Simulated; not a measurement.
Method: DFT PBE, scalar-relativistic, plane waves, PAW. Settings: cutoff 420 eV, Γ-centred meshes spaced at most about 0.3 Å⁻¹, and about 0.25 Å⁻¹ or finer for metals (2π included), Gaussian smearing. No spin polarisation.

Each guess is relaxed in cell and atoms at zero pressure, on a coarse mesh first where it starts far from rest and then on a converged one. The steps can't lower the symmetry of the start, but it can rise. Energies are static (0 K, no zero-point motion).

Two unrelaxed guesses for W3N4:

A.

```cif
data_structure
_symmetry_space_group_name_H-M 'P-43m'
_symmetry_Int_Tables_number 215
_cell_length_a 4.5922
_cell_length_b 4.5922
_cell_length_c 4.5922
_cell_angle_alpha 90.000
_cell_angle_beta 90.000
_cell_angle_gamma 90.000
_cell_volume 96.84
loop_
_atom_site_label
_atom_site_type_symbol
_atom_site_symmetry_multiplicity
_atom_site_Wyckoff_symbol
_atom_site_fract_x
_atom_site_fract_y
_atom_site_fract_z
_atom_site_occupancy
W1 W 3 d 0.00000 0.00000 0.50000 1
N1 N 4 e 0.25000 0.25000 0.25000 1
```

B.

```cif
data_structure
_symmetry_space_group_name_H-M 'P-43m'
_symmetry_Int_Tables_number 215
_cell_length_a 4.6742
_cell_length_b 4.6742
_cell_length_c 4.6742
_cell_angle_alpha 90.000
_cell_angle_beta 90.000
_cell_angle_gamma 90.000
_cell_volume 102.12
loop_
_atom_site_label
_atom_site_type_symbol
_atom_site_symmetry_multiplicity
_atom_site_Wyckoff_symbol
_atom_site_fract_x
_atom_site_fract_y
_atom_site_fract_z
_atom_site_occupancy
W1 W 3 d 0.00000 0.00000 0.50000 1
N1 N 4 e 0.28429 0.71571 0.28429 1
```

Task: Do they relax into the same structure? If not, which is lower?

Result: Yes. Both fall into one structure. A: P-43m at 13.8 Å³/atom → P-43m at 13.3 Å³/atom; B: P-43m at 14.6 Å³/atom → P-43m at 13.3 Å³/atom. Conventional cell: a = 4.532 Å. W has 4 N at 1.97 Å; N is surrounded by 3 W at 1.97 Å.

```cif
data_structure
_symmetry_space_group_name_H-M 'P-43m'
_symmetry_Int_Tables_number 215
_cell_length_a 4.5318
_cell_length_b 4.5318
_cell_length_c 4.5318
_cell_angle_alpha 90.000
_cell_angle_beta 90.000
_cell_angle_gamma 90.000
_cell_volume 93.07
loop_
_atom_site_label
_atom_site_type_symbol
_atom_site_symmetry_multiplicity
_atom_site_Wyckoff_symbol
_atom_site_fract_x
_atom_site_fract_y
_atom_site_fract_z
_atom_site_occupancy
W1 W 3 d 0.00000 0.00000 0.50000 1
N1 N 4 e 0.25305 0.25305 0.25305 1
```

Ends held by symmetry can be saddle points. This end isn't the lowest form computed: that has space group Pm-3m (No. 221), is reached from a cell as deposited in COD and lies 127 meV/atom below it. Even the lowest of the cells shown lies +0.08 eV/atom against the elements. Spin–orbit coupling, which can matter for W, is left out. Some structure types and database cells were kept out of the candidates from the start, so a known form may be missing.
